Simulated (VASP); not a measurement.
A run of VASP 6.6.1 is set up as follows.

Contents of INCAR:

```
PREC = Accurate ; ENCUT = 520
EDIFF = 1E-6 ; ISMEAR = 0
SIGMA = 0.02 ; LREAL = F
LASPH = T ; NELM = 60
ALGO = Normal ; ISIF = 2
LWAVE = F ; LCHARG = T
LELF = T
```

The input KPOINTS:

```
Automatic mesh
0
Gamma
  7 7 7
```

The input POSCAR:

```
WO3
1.0
    3.8062047500      0.0000000000      0.0000000000
    0.0000000000      3.8062047500      0.0000000000
    0.0000000000      0.0000000000      3.8062047500
W O
1 3
Direct
    0.0000000000      0.0000000000      0.0000000000
    0.5000000000      0.0000000000      0.0000000000
    0.0000000000      0.5000000000      0.0000000000
    0.0000000000      0.0000000000      0.5000000000
```

Potentials or basis: VASP PAW LDA potentials, release 64 (W_sv, O).

Command:

```bash
$ cat potpaw_LDA.64/W_sv/POTCAR potpaw_LDA.64/O/POTCAR > POTCAR
$ mpirun -np 1 vasp_std > vasp.out
```

(1) Estimate the band gap on the k mesh.

(2) Predict the pressure.

Answers

(1) 0.56 eV, indirect (least direct gap 1.57 eV).

(2) -3.3 GPa.

Caveat: spin-orbit coupling is left out, which moves the levels of the heavy elements; an odd mesh through Γ misses points on the zone boundary, where band edges often lie.

The VASP run behind this (4 atoms in its input) took 12 s on one MPI rank of Intel Xeon Platinum 8375C (Ice Lake). The host was shared with other jobs, which can slow a run.
